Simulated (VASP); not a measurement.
# SiRu (Pm-3m) in VASP: a series of runs

One crystal, SiRu, is run at these levels: PBE; tasks: single point, relaxation of cell and atoms.

All numbers are computed with VASP 6.6.1; they aren't measurements. Logs are shortened: lines on timing, memory, paths and dates and some standing lists are left out, and cuts for length are marked.

## 1. Starting point

Symmetry: Pm-3m, No. 221, cubic system. The conventional cell has a = 2.936 Å, b = 2.936 Å, c = 2.936 Å, α = 90.00°, β = 90.00°, γ = 90.00°. Around Si (site symmetry m-3m) lie 8 Ru at 2.54 Å. Ru (site symmetry m-3m) is surrounded by 8 Si at 2.54 Å.

The cell comes from a database or a generator and needn't be the stable form of this composition.

## 2. Single point, PBE

The input, INCAR:

```
SYSTEM = SiRu
  PREC = Accurate
  ENCUT = 520
  EDIFF = 1E-6
  ISMEAR = 0
  SIGMA = 0.15
  LREAL = .False.
  LASPH = .True.
  NELM = 100
  ALGO = Fast
  ISIF = 2
  LWAVE = .False.
  LCHARG = .False.
  GGA = PE
  NBANDS = 16
```

The input, KPOINTS:

```
Automatic mesh
0
Gamma
  16 16 16
  0 0 0
```

The input, POSCAR:

```
SiRu
1.0
    2.9359697289      0.0000000000      0.0000000000
    0.0000000000      2.9359697289      0.0000000000
    0.0000000000      0.0000000000      2.9359697289
Si Ru
1 1
Direct
    0.5000000000      0.5000000000      0.5000000000
    0.0000000000      0.0000000000      0.0000000000
```

Potentials or basis: VASP PAW PBE potentials, release 64 (Si, Ru_pv).

On the command line:

```console
cat potpaw_PBE.64/Si/POTCAR potpaw_PBE.64/Ru_pv/POTCAR > POTCAR
mpirun -np 1 vasp_std > vasp.out
```

OUTCAR:

```text
SYSTEM = SiRu
   PREC = Accurate
   ENCUT = 520
   EDIFF = 1E-6
   ISMEAR = 0
   LREAL = .False.
   LASPH = .True.
   NELM = 100
   ISIF = 2
   GGA = PE

 ion  position               nearest neighbor table
   1  0.500  0.500  0.500-   2 2.54   2 2.54   2 2.54   2 2.54   2 2.54   2 2.54   2 2.54   2 2.54

   2  0.000  0.000  0.000-   1 2.54   1 2.54   1 2.54   1 2.54   1 2.54   1 2.54   1 2.54   1 2.54

  LATTYP: Found a simple cubic cell.
 ALAT       =     2.9359697289

  Lattice vectors:

 A1 = (   2.9359697289,   0.0000000000,   0.0000000000)
 A2 = (   0.0000000000,   2.9359697289,   0.0000000000)
 A3 = (   0.0000000000,   0.0000000000,   2.9359697289)

Analysis of symmetry for initial positions (statically):
=====================================================================
 Subroutine PRICEL returns:
 Original cell was already a primitive cell.

 Routine SETGRP: Setting up the symmetry group for a
 simple cubic supercell.

 Subroutine GETGRP returns: Found 48 space group operations
 (whereof 48 operations were pure point group operations)
 out of a pool of 48 trial point group operations.

The static configuration has the point symmetry O_h .

Analysis of symmetry for dynamics (positions and initial velocities):
=====================================================================
 Subroutine PRICEL returns:
 Original cell was already a primitive cell.

 Routine SETGRP: Setting up the symmetry group for a
 simple cubic supercell.

 Subroutine GETGRP returns: Found 48 space group operations
 (whereof 48 operations were pure point group operations)
 out of a pool of 48 trial point group operations.

The dynamic configuration has the point symmetry O_h .

 Subroutine INISYM returns: Found 48 space group operations
 (whereof 48 operations are pure point group operations),
 and found     1 'primitive' translations

----------------------------------------------------------------------------------------

                                     Primitive cell

  volume of cell :      25.3078

  direct lattice vectors                    reciprocal lattice vectors
     2.935969729  0.000000000  0.000000000     0.340602967  0.000000000  0.000000000
     0.000000000  2.935969729  0.000000000     0.000000000  0.340602967  0.000000000
     0.000000000  0.000000000  2.935969729     0.000000000  0.000000000  0.340602967

  length of vectors
     2.935969729  2.935969729  2.935969729     0.340602967  0.340602967  0.340602967

  position of ions in fractional coordinates (direct lattice)
     0.500000000  0.500000000  0.500000000
     0.000000000  0.000000000  0.000000000

  ion indices of the primitive-cell ions
   primitive index   ion index
                 1           1
                 2           2

----------------------------------------------------------------------------------------

 KPOINTS: Automatic mesh

Automatic generation of k-mesh.
 Grid dimensions read from file:
 generate k-points for:   16   16   16

 Generating k-lattice:

  Cartesian coordinates                     Fractional coordinates (reciprocal lattice)
     0.021287685  0.000000000  0.000000000     0.062500000  0.000000000  0.000000000
     0.000000000  0.021287685  0.000000000     0.000000000  0.062500000  0.000000000
     0.000000000  0.000000000  0.021287685     0.000000000  0.000000000  0.062500000

  Length of vectors
     0.021287685  0.021287685  0.021287685

  Shift w.r.t. Gamma in fractional coordinates (k-lattice)
     0.000000000  0.000000000  0.000000000

 Subroutine IBZKPT returns following result:
 ===========================================

 Found    165 irreducible k-points:

 Following reciprocal coordinates:
            Coordinates               Weight
  0.000000  0.000000  0.000000      1.000000
  0.062500  0.000000  0.000000      6.000000
  0.125000  0.000000  0.000000      6.000000
  0.187500  0.000000  0.000000      6.000000
  0.250000  0.000000  0.000000      6.000000
  0.312500  0.000000  0.000000      6.000000
[... 16 lines left out ...]
  0.437500  0.125000  0.000000     24.000000
  0.500000  0.125000  0.000000     12.000000
 [... further k-points ...]
   k-points           NKPTS =    165   k-points in BZ     NKDIM =    165   number of bands    NBANDS=     16
   number of dos      NEDOS =    301   number of ions     NIONS =      2
   total plane-waves  NPLWV =  13824
   dimension x,y,z NGX =    24 NGY =   24 NGZ =   24
   dimension x,y,z NGXF=    48 NGYF=   48 NGZF=   48
   ions per type =               1   1
   NGX,Y,Z   is equivalent  to a cutoff of  13.59, 13.59, 13.59 a.u.
   NGXF,Y,Z  is equivalent  to a cutoff of  27.18, 27.18, 27.18 a.u.
 SYSTEM =  SiRu
   PREC   = accura    normal or accurate (medium, high low for compatibility)
   ISTART =      0    job   : 0-new  1-cont  2-samecut
   ICHARG =      2    charge: 1-file 2-atom 10-const
   ISPIN  =      1    spin polarized calculation?
   LNONCOLLINEAR =      F non collinear calculations
   LSORBIT =      F    spin-orbit coupling
   LASPH  =      T    aspherical Exc in radial PAW
   ENCUT  =  520.0 eV  38.22 Ry    6.18 a.u.   5.46  5.46  5.46*2*pi/ulx,y,z
   NELM   =    100;   NELMIN=  2; NELMDL= -5     # of ELM steps
   EDIFF  = 0.1E-05   stopping-criterion for ELM
   LREAL  =      F    real-space projection
   EDIFFG = 0.1E-04   stopping-criterion for IOM
   NSW    =      0    number of steps for IOM
   IBRION =     -1    ionic relax: 0-MD 1-quasi-New 2-CG
   NFREE  =      0    steps in history (QN), initial steepest desc. (CG)
   ISIF   =      2    stress and relaxation
   ISYM   =      2    0-nonsym 1-usesym 2-fastsym
   POTIM  = 0.5000    time-step for ionic-motion
   TEBEG  =    0.0;   TEEND  =   0.0 temperature during run
   PSTRESS=    0.0 pullay stress
   NELECT =      18.0000    total number of electrons
   NUPDOWN=      -1.0000    fix difference up-down
   EMIN   =  10.00;   EMAX   =-10.00  energy-range for DOS
   EFERMI =   0.00;   METHOD = LEGACY
   ISMEAR =     0;   SIGMA  =   0.15  broadening in eV -4-tet -1-fermi 0-gaus
   EFERMI_NEDOS =   21; number of points for ismear=-14 and -15
   IALGO  =     68    algorithm
   IMIX   =      4    mixing-type and parameters
     AMIX     =   0.40;   BMIX     =  1.00
     AMIX_MAG =   1.60;   BMIX_MAG =  1.00
  volume/ion in A,a.u.               =      12.65        85.39
  Fermi-wavevector in a.u.,A,eV,Ry     =   1.461327  2.761508 29.054925  2.135477
  Thomas-Fermi vector in A             =   2.577672
   LORBIT       =      0    0 simple, 1 ext, 2 COOP (PROOUT), +10 PAW based schemes
   GGA     = PE    functional components
   LHFCALC =     F    Hartree Fock is set to
   AEXX    =    0.0000 exact exchange contribution
   IVDW    =     0    specifies the selected vdW correction
   LEPSILON=     F    determine dielectric tensor
   LRPA    =     F    only Hartree local field effects (RPA)
 non-spin polarized calculation
 RMM-DIIS sequential band-by-band and
 Gauss-broadening in eV      SIGMA  =   0.15
  energy-cutoff  :      520.00
  volume of cell :       25.31
 maximum number of plane-waves:       707
 NGX is ok and might be reduce to    24
   NGX = 11   NGY = 11   NGZ = 11

 number of electron      18.0000002 magnetization

 Free energy of the ion-electron system (eV)
  ---------------------------------------------------
  ext. energy  EPLUGINS =         0.00000000
  ---------------------------------------------------
  free energy    TOTEN  =       -15.90942655 eV

  energy without entropy =      -15.90526513  energy(sigma->0) =      -15.90734584

 E-fermi :  13.1871     XC(G=0): -13.1396

 val. band max:       13.1729368008   @ k =   0.4375   0.4375   0.2500
 cond. band min:      13.2030966028   @ k =   0.4375   0.4375   0.4375
 fundamental gap:      0.0301598021
 Fermi energy:        13.1871058922

 k-point     1 :       0.0000    0.0000    0.0000
  band No.  band energies     occupation
      1     -29.7395      2.00000
      2     -29.7395      2.00000
      3     -29.7395      2.00000
      4       0.0559      2.00000
      5       8.1111      2.00000
      6       8.1111      2.00000
[... 8 lines left out ...]
     15      24.1075      0.00000
     16      24.3310      0.00000

 k-point     2 :       0.0625    0.0000    0.0000
  band No.  band energies     occupation
      1     -29.7496      2.00000
      2     -29.7386      2.00000
      3     -29.7386      2.00000
      4       0.1311      2.00000
      5       8.1174      2.00000
      6       8.1419      2.00000
[... 8 lines left out ...]
     15      24.1175      0.00000
     16      24.5810      0.00000

 k-point     3 :       0.1250    0.0000    0.0000
  band No.  band energies     occupation
      1     -29.7782      2.00000
      2     -29.7361      2.00000
      3     -29.7361      2.00000
      4       0.3543      2.00000
      5       8.1059      2.00000
      6       8.2316      2.00000
[... 8 lines left out ...]
     15      24.1234      0.00000
     16      25.4645      0.00000

 k-point     4 :       0.1875    0.0000    0.0000
  band No.  band energies     occupation
      1     -29.8209      2.00000
      2     -29.7323      2.00000
      3     -29.7323      2.00000
      4       0.7187      2.00000
      5       7.9870      2.00000
      6       8.3715      2.00000
[... 8 lines left out ...]
     15      24.1253      0.00000
     16      26.9172      0.00000

 k-point     5 :       0.2500    0.0000    0.0000
  band No.  band energies     occupation
      1     -29.8709      2.00000
      2     -29.7279      2.00000
      3     -29.7279      2.00000
      4       1.2133      2.00000
      5       7.6482      2.00000
      6       8.5464      2.00000
[... 8 lines left out ...]
     15      24.1263      0.00000
     16      27.1014      0.00000

 k-point     6 :       0.3125    0.0000    0.0000
  band No.  band energies     occupation
      1     -29.9205      2.00000
      2     -29.7234      2.00000
      3     -29.7234      2.00000
      4       1.8230      2.00000
      5       7.0483      2.00000
      6       8.7336      2.00000
[... 8 lines left out ...]
     15      25.7781      0.00000
     16      25.7782      0.00000

 k-point     7 :       0.3750    0.0000    0.0000
  band No.  band energies     occupation
      1     -29.9623      2.00000
      2     -29.7196      2.00000
      3     -29.7196      2.00000
      4       2.5248      2.00000
      5       6.2634      2.00000
      6       8.9038      2.00000
[... 8 lines left out ...]
     15      24.5140      0.00000
     16      24.5140      0.00000

 k-point     8 :       0.4375    0.0000    0.0000
  band No.  band energies     occupation
      1     -29.9901      2.00000
      2     -29.7171      2.00000
      3     -29.7171      2.00000
      4       3.2649      2.00000
      5       5.4346      2.00000
      6       9.0243      2.00000
[... 8 lines left out ...]
     15      23.3269      0.00000
     16      23.5376      0.00000

 k-point     9 :       0.5000    0.0000    0.0000
  band No.  band energies     occupation
      1     -29.9999      2.00000
      2     -29.7162      2.00000
      3     -29.7162      2.00000
      4       3.7362      2.00000
      5       4.9275      2.00000
      6       9.0681      2.00000
[... 8 lines left out ...]
     15      22.4658      0.00000
     16      23.5162      0.00000
[... 172 lines left out ...]
 k-point    19 :       0.1875    0.1250    0.0000
  band No.  band energies     occupation
      1     -29.8170      2.00000
      2     -29.7704      2.00000
      3     -29.7289      2.00000
      4       0.9938      2.00000
      5       8.1290      2.00000
      6       8.3827      2.00000
[... 8 lines left out ...]
     15      24.1306      0.00000
     16      27.2222      0.00000

 k-point    20 :       0.2500    0.1250    0.0000
  band No.  band energies     occupation
      1     -29.8666      2.00000
      2     -29.7656      2.00000
      3     -29.7245      2.00000
      4       1.4683      2.00000
      5       7.7823      2.00000
      6       8.5635      2.00000
[... 8 lines left out ...]
     15      24.4797      0.00000
     16      25.9311      0.00000

 k-point    21 :       0.3125    0.1250    0.0000
  band No.  band energies     occupation
      1     -29.9159      2.00000
      2     -29.7608      2.00000
      3     -29.7200      2.00000
      4       2.0485      2.00000
      5       7.1792      2.00000
      6       8.7642      2.00000
[... 8 lines left out ...]
     15      24.8018      0.00000
     16      25.6437      0.00000

 k-point    22 :       0.3750    0.1250    0.0000
  band No.  band energies     occupation
      1     -29.9574      2.00000
      2     -29.7568      2.00000
      3     -29.7163      2.00000
      4       2.7065      2.00000
      5       6.4261      2.00000
      6       8.9660      2.00000
[... 8 lines left out ...]
     15      24.5887      0.00000
     16      24.9636      0.00000

 k-point    23 :       0.4375    0.1250    0.0000
  band No.  band energies     occupation
      1     -29.9850      2.00000
      2     -29.7540      2.00000
      3     -29.7137      2.00000
      4       3.3735      2.00000
      5       5.6722      2.00000
      6       9.1446      2.00000
[... 8 lines left out ...]
     15      23.6998      0.00000
     16      25.0577      0.00000

 k-point    24 :       0.5000    0.1250    0.0000
  band No.  band energies     occupation
      1     -29.9947      2.00000
      2     -29.7531      2.00000
      3     -29.7129      2.00000
      4       3.7532      2.00000
      5       5.2590      2.00000
      6       9.2349      2.00000
[... 8 lines left out ...]
     15      23.2660      0.00000
     16      25.0825      0.00000

 [... further k-points ...]

------------------------ aborting loop because EDIFF is reached ----------------------------------------

  FORCE on cell =-STRESS in cart. coord.  units (eV):
  Direction    XX          YY          ZZ          XY          YZ          ZX
  --------------------------------------------------------------------------------------
  -------------------------------------------------------------------------------------
  Total        0.0133661      0.0133661      0.0133661     -0.0000000      0.0000000     -0.0000000
  in kB        0.8461731      0.8461731      0.8461731     -0.0000000      0.0000000     -0.0000000
  external PRESSURE =       0.8461731 kB  Pullay stress =       0.0000000 kB

 VOLUME and BASIS-vectors are now :
 -----------------------------------------------------------------------------
  energy-cutoff  :      520.00
  volume of cell :       25.31
      direct lattice vectors                 reciprocal lattice vectors
     2.935969729  0.000000000  0.000000000     0.340602967  0.000000000  0.000000000
     0.000000000  2.935969729  0.000000000     0.000000000  0.340602967  0.000000000
     0.000000000  0.000000000  2.935969729     0.000000000  0.000000000  0.340602967

 POSITION                                       TOTAL-FORCE (eV/Angst)
 -----------------------------------------------------------------------------------
      1.46798      1.46798      1.46798         0.000000      0.000000      0.000000
      0.00000      0.00000      0.00000         0.000000      0.000000      0.000000
 -----------------------------------------------------------------------------------
    total drift:                               -0.000000      0.000000      0.000000

  FREE ENERGIE OF THE ION-ELECTRON SYSTEM (eV)
  ---------------------------------------------------
  free  energy   TOTEN  =       -15.9094265515 eV

  energy  without entropy=      -15.9052651281  energy(sigma->0) =      -15.90734584
```

Wall time 82 s (1 thread of AMD EPYC 7R43 (Zen 3), shared host); peak memory 0.15 GiB.

What came out:

* Free energy: -15.9094 eV
* Pressure: 0.1 GPa
* Band gap on the k mesh: none (metal or under the smearing width)

## 3. Single point, PBE

The input, INCAR:

```
PREC = Accurate ; ENCUT = 520
EDIFF = 1E-6 ; ISMEAR = 0
SIGMA = 0.1 ; LREAL = False
LASPH = True ; NELM = 100
ALGO = Normal ; ISIF = 2
LWAVE = False ; LCHARG = False
GGA = PE ; NBANDS = 16
```

The input, KPOINTS:

```
Automatic mesh
0
Gamma
  14 14 14
```

POSCAR is that of step 2.

Potentials or basis: VASP PAW PBE potentials, release 64 (Si, Ru_pv).

On the command line:

```console
cat potpaw_PBE.64/Si/POTCAR potpaw_PBE.64/Ru_pv/POTCAR > POTCAR
mpirun -np 1 vasp_std > vasp.out
```

It took 57 s on 1 thread of AMD EPYC 7R43 (Zen 3), shared host; peak memory 0.14 GiB.

It converged, with:

| Item | Value |
| --- | --- |
| Free energy | -15.9089 eV |
| Pressure | 0.0 GPa |
| Band gap on the k mesh | none (metal or under the smearing width) |

Levels at points of the mesh, in eV from the Fermi level:
| k point | band 6 | band 7 | band 8 | band 9 | band 10 | band 11 | band 12 | band 13 |
| --- | --- | --- | --- | --- | --- | --- | --- | --- |
| (0.00, 0.00, 0.00) | -5.04 | -0.93 | -0.93 | -0.93 | 2.54 | 2.54 | 2.54 | 9.29 |
| (0.50, 0.00, 0.00) | -4.08 | -3.31 | -3.31 | -0.61 | 1.09 | 5.44 | 8.63 | 8.63 |
| (0.50, 0.50, 0.00) | -4.24 | -4.24 | -2.47 | -2.47 | 0.61 | 3.09 | 4.31 | 5.81 |
| (0.50, 0.50, 0.50) | -7.00 | -3.34 | 0.71 | 0.71 | 2.74 | 2.74 | 2.74 | 6.23 |

## 4. Relaxation of cell and atoms, PBE

This run uses another cell than the first one, of 12.40 Å³/atom, 0.980 times its volume.

The input, INCAR:

```
PREC = Accurate ; ENCUT = 600
EDIFF = 1E-6 ; ISMEAR = 0
SIGMA = 0.1 ; LREAL = F
LASPH = T ; NELM = 100
ALGO = Normal ; ISIF = 3
LWAVE = F ; LCHARG = F
GGA = PE ; IBRION = 2
NSW = 100 ; EDIFFG = -0.005
```

The input, KPOINTS:

```
regular mesh
0
Gamma
  14 14 14
```

The input, POSCAR:

```
SiRu
1.0
    2.9161240700      0.0000000000      0.0000000000
    0.0000000000      2.9161240700      0.0000000000
    0.0000000000      0.0000000000      2.9161240700
Si Ru
1 1
Direct
    0.5000000000      0.5000000000      0.5000000000
    0.0000000000      0.0000000000      0.0000000000
```

On the command line:

```console
cat potpaw_PBE.64/Si/POTCAR potpaw_PBE.64/Ru_pv/POTCAR > POTCAR
mpirun -np 1 vasp_std > vasp.out
```

Wall time 1.9 min (1 thread of AMD EPYC 7R43 (Zen 3), shared host); peak memory 0.15 GiB.

It converged, with:

```
Free energy                            : -15.9087 eV
Relaxed volume                         : 12.65 Å³/atom
Relaxed cell                           : a = 2.936 Å, b = 2.936 Å, c = 2.936 Å, α = 90.00°, β = 90.00°, γ = 90.00°
Space group after relaxing (to 0.05 Å) : Pm-3m (No. 221)
Energy gained by relaxing              : 4.1 meV/atom
Ionic steps                            : 3
Pressure after relaxing                : -0.1 GPa
Band gap on the k mesh                 : none (metal or under the smearing width)
```

Step by step:
| step | energy change (eV) | largest force (eV/Å) | pressure (GPa) | volume (Å³) |
| --- | --- | --- | --- | --- |
| 1 | 0.0000 | 0.0000 | 5.37 | 24.80 |
| 2 | 0.0219 | 0.0000 | -9.11 | 26.32 |
| 3 | -0.0082 | 0.0000 | -0.06 | 25.31 |

Final structure:
```
Si Ru
1.0
     2.93595    0.00000    0.00000
     0.00000    2.93595    0.00000
     0.00000    0.00000    2.93595
Si Ru
1 1
Cartesian
  1.4680 1.4680 1.4680
  0.0000 0.0000 0.0000
```

Levels at points of the mesh, in eV from the Fermi level:
| k point | band 7 | band 8 | band 9 | band 10 | band 11 | band 12 |
| --- | --- | --- | --- | --- | --- | --- |
| (0.00, 0.00, 0.00) | -0.93 | -0.93 | -0.93 | 2.54 | 2.54 | 2.54 |
| (0.50, 0.00, 0.00) | -3.31 | -3.31 | -0.61 | 1.09 | 5.44 | 8.63 |
| (0.50, 0.50, 0.00) | -4.24 | -2.47 | -2.47 | 0.61 | 3.09 | 4.31 |
| (0.50, 0.50, 0.50) | -3.34 | 0.71 | 0.71 | 2.74 | 2.74 | 2.74 |

## 5. Summary

| task | cell | k mesh | cutoff (eV) | smearing | gap on the mesh (eV) | pressure (GPa) |
| --- | --- | --- | --- | --- | --- | --- |
| single point | Pm-3m, 12.65 Å³/atom | 16 × 16 × 16 | 520 | gaussian 0.15 eV | none | 0.1 |
| single point | Pm-3m, 12.65 Å³/atom | 14 × 14 × 14 | 520 | gaussian 0.1 eV | none | 0.0 |
| relaxation of cell and atoms | relaxed | 14 × 14 × 14 | 600 | gaussian 0.1 eV | none | -0.1 |

Alike in all rows: level PBE; potentials or basis VASP PAW PBE potentials, release 64 (Si, Ru_pv); no spin polarisation.

Total energies depend on the potentials used, so only differences within one code and one set of settings carry meaning.
